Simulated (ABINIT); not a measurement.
# AlPt3 (Pm-3m) in ABINIT: a series of runs, part 2 of 2

ABINIT 10.8.3 (patched build).

## 3. Single point, LDA

Input file run.abi:

```
# Pseudopotentials
pp_dirpath "./"
pseudos "Pt.GGA_PBE-JTH.xml, Al.GGA_PBE-JTH.xml"

# Structure
acell 7.3509056321 7.3509056321 7.3509056321
rprim
     1.0000000000     0.0000000000     0.0000000000
     0.0000000000     1.0000000000     0.0000000000
     0.0000000000     0.0000000000     1.0000000000
ntypat 2
znucl 78 13
natom 4
typat 1 1 1 2
xred
     0.5000000000     0.0000000000     0.5000000000
     0.5000000000     0.5000000000     0.0000000000
     0.0000000000     0.5000000000     0.5000000000
     0.0000000000     0.0000000000     0.0000000000

# Plane-wave basis
ecut 517.016339 eV
pawecutdg 38.0

# k points
kptopt 1
ngkpt 7 7 7
nshiftk 1
shiftk 0.0 0.0 0.0

# Exchange and correlation
ixc 7

# Bands and occupations
nband 21
occopt 3
tsmear 0.05 eV

# SCF cycle
nstep 100
tolvrs 1.0e-9

# Output
iomode 3
prtwf 0
prtden 0
prteig 0
prtebands 0
```

Potentials or basis: JTH PAW PBE v2.0.

Run with:

```
$ abinit run.abi > log 2>&1
```

The run converged. Its results:

- Free energy: -2280.6075 eV
- Pressure: -6.5 GPa
- Band gap on the k mesh: none (metal or under the smearing width)
- Valence electrons inside the program's atomic spheres: Pt 8.69; Al 0.71

Levels at points of the mesh, in eV from the Fermi level:
```
           k point  band 12  band 13  band 14  band 15  band 16  band 17  band 18  band 19  band 20  band 21
(0.00, 0.00, 0.00)    -0.91     0.12     0.20     0.20     0.20     0.60     0.60     0.60     6.01     7.17
```

Caveat: the PAW data sets were made with another functional, which shifts forces and pressure a little.

## 4. Single point, PBEsol

Changes to run.abi since step 3:

```diff
@@ -23,2 +23,3 @@
 pawecutdg 38.0
+pawxcdev 0
 
@@ -31,3 +32,3 @@
 # Exchange and correlation
-ixc 7
+ixc -116133
```

Potentials or basis: JTH PAW PBE v2.0.

Run with:

```
$ abinit run.abi > log 2>&1
```

run.abo:

```text
.Version 10.8.3 of ABINIT
 Symmetries : space group Pm -3 m (#221); Bravais cP (primitive cubic)
================================================================================
 Values of the parameters that define the memory need of the present run
     intxc =       0    ionmov =       0      iscf =      17    lmnmax =      18
     lnmax =       6     mgfft =      30  mpssoang =       3    mqgrid =    3001
     natom =       4  nloc_mem =       2    nspden =       1   nspinor =       1
    nsppol =       1      nsym =      48    n1xccc =       1    ntypat =       2
    occopt =       3   xclevel =       2
       mpw =        1588          nfft =       27000          nkpt =          20
 PAW method is used; the additional fine FFT grid is defined by:
   mgfftf=        45    nfftf =     91125
================================================================================
================================================================================

--------------------------------------------------------------------------------
------------- Echo of variables that govern the present computation ------------
--------------------------------------------------------------------------------
 -outvars: echo values of preprocessed input variables --------
            acell      7.3509056321E+00  7.3509056321E+00  7.3509056321E+00 Bohr
              amu      1.95080000E+02  2.69815390E+01
             ecut      1.90000000E+01 Hartree
              ixc     -116133
         kptrlatt        7    0    0      0    7    0      0    0    7
          kptrlen      5.14563394E+01
            natom           4
            nband          21
            ngfft          30      30      30
          ngfftdg          45      45      45
             nkpt          20
            nstep         100
             nsym          48
           ntypat           2
           occopt           3
        pawecutdg      3.80000000E+01 Hartree
         pawxcdev           0
           prtden           0
        prtebands           0
           prteig           0
            prtwf           0
          spgroup         221
           tolvrs      1.00000000E-09
           tsmear      1.83746611E-03 Hartree
            typat      1  1  1  2
[... 179 lines left out ...]
  -0.04641    0.07784    0.12851    0.12851    0.12851    0.12863    0.12863    0.25693
   0.25693    0.25693    0.31424    0.31424    0.35250    0.35501    0.35501    0.35501
   0.37043    0.37043    0.37043    0.57342    0.61187
      occupation numbers for kpt#   1
   2.00000    2.00000    2.00000    2.00000    2.00000    2.00000    2.00000    2.00000
   2.00000    2.00000    2.00000    2.00000    0.18307    0.05020    0.05020    0.05020
   0.00001    0.00001    0.00001    0.00000    0.00000
 prteigrs : prtvol=0 or 1, do not print more k-points.

--- !EnergyTerms
iteration_state     : {dtset: 1, }
comment             : Components of total free energy in Hartree
kinetic             :  2.47324185757388E+01
hartree             :  9.85895161666294E+00
xc                  : -9.74420358466007E+00
Ewald energy        : -9.05393010319372E+01
psp_core            :  7.64542499984531E+00
local_psp           : -3.37116153247708E+01
PAW spherical_terms :  8.34386720086934E+00
internal            : -8.34144575482517E+01
'-kT*entropy'       : -8.61525839073429E-04
total_energy        : -8.34153190740907E+01
total_energy_eV     : -2.26984646615683E+03
...

--- !EnergyTermsDC
iteration_state     : {dtset: 1, }
comment             : '"Double-counting" decomposition of free energy'
band_energy         :  6.86146734259167E+00
Ewald energy        : -9.05393010319372E+01
psp_core            :  7.64542499984531E+00
xc_dc               : -8.39181487470700E+00
PAW spherical_terms :  1.00976910736454E+00
internal            : -8.34144544568427E+01
'-kT*entropy'       : -8.61525839073429E-04
total_energy_dc     : -8.34153159826817E+01
total_energy_dc_eV  : -2.26984638203531E+03
...

--- !EnergyTermsWithPAWCore
iteration_state     : {dtset: 1, }
comment             : 'Components of total free energy, including PAW core contributions'
Total energy        : -5.54684690697219E+04
Total energy DC     : -5.54684690666305E+04
Total energy (eV)   : -1.50937393632945E+06
Total energy DC (eV): -1.50937393624533E+06
...

 Cartesian components of stress tensor (hartree/bohr^3)
  sigma(1 1)=  7.67350918E-05  sigma(3 2)=  0.00000000E+00
  sigma(2 2)=  7.67350918E-05  sigma(3 1)=  0.00000000E+00
  sigma(3 3)=  7.67350918E-05  sigma(2 1)=  0.00000000E+00

-Cartesian components of stress tensor (GPa)         [Pressure= -2.2576E+00 GPa]
- sigma(1 1)=  2.25762434E+00  sigma(3 2)=  0.00000000E+00
- sigma(2 2)=  2.25762434E+00  sigma(3 1)=  0.00000000E+00
- sigma(3 3)=  2.25762434E+00  sigma(2 1)=  0.00000000E+00

== END DATASET(S) ==============================================================
================================================================================

 -outvars: echo values of variables after computation  --------
            acell      7.3509056321E+00  7.3509056321E+00  7.3509056321E+00 Bohr
           etotal     -8.3415315983E+01
            fcart     -0.0000000000E+00 -0.0000000000E+00 -0.0000000000E+00
                      -0.0000000000E+00 -0.0000000000E+00 -0.0000000000E+00
                      -0.0000000000E+00 -0.0000000000E+00 -0.0000000000E+00
                      -0.0000000000E+00 -0.0000000000E+00 -0.0000000000E+00
           strten      7.6735091773E-05  7.6735091773E-05  7.6735091773E-05
                       0.0000000000E+00  0.0000000000E+00  0.0000000000E+00
           xangst      1.9449658687E+00  0.0000000000E+00  1.9449658687E+00
                       1.9449658687E+00  1.9449658687E+00  0.0000000000E+00
                       0.0000000000E+00  1.9449658687E+00  1.9449658687E+00
                       0.0000000000E+00  0.0000000000E+00  0.0000000000E+00
             xred      5.0000000000E-01  0.0000000000E+00  5.0000000000E-01
                       5.0000000000E-01  5.0000000000E-01  0.0000000000E+00
                       0.0000000000E+00  5.0000000000E-01  5.0000000000E-01
                       0.0000000000E+00  0.0000000000E+00  0.0000000000E+00
 Calculation completed.
```

Results:

| Item | Value |
| --- | --- |
| Free energy | -2269.8464 eV |
| Pressure | -2.3 GPa |
| Band gap on the k mesh | none (metal or under the smearing width) |
| Valence electrons inside the program's atomic spheres | Pt 8.68; Al 0.70 |

Caveat: the PAW data sets were made with another functional, which shifts forces and pressure a little.

## 5. For comparison

An earlier run on the cell as given: functional PBE; potentials or basis JTH PAW PBE v2.0; cutoff 435 eV; k mesh 7 × 7 × 7; occupations fermi-dirac, width 0.05 eV; no spin polarisation.

* Pressure: 5.7 GPa
* Band gap on the k mesh: none (metal or under the smearing width)
* Valence electrons inside the program's atomic spheres: Pt 8.72; Al 0.71

## 6. Summary

| level | cutoff (eV) | fine-grid cutoff | gap on the mesh (eV) | pressure (GPa) |
| --- | --- | --- | --- | --- |
| PBE | 517 | 1034.03 eV | none | 5.5 |
| LDA | 517 | 1034.03 eV | none | -6.5 |
| PBEsol | 517 | 1034.03 eV | none | -2.3 |
| PBE | 435 | 870.764 eV | none | 5.7 |

Alike in all rows: task single point; potentials or basis JTH PAW PBE v2.0; no spin polarisation; cell as given; k mesh 7 × 7 × 7; smearing fermi-dirac 0.05 eV.

Every run on the cell as given and a fine mesh finds a metal. The pressure there spans -6.5 GPa (LDA) to 5.7 GPa (PBE); a positive pressure means that this level wants a larger cell, a negative one a smaller.

Caveats: the PAW data sets were made with another functional, which shifts forces and pressure a little (some runs).

Absolute energies hang on the potentials; compare differences alone.
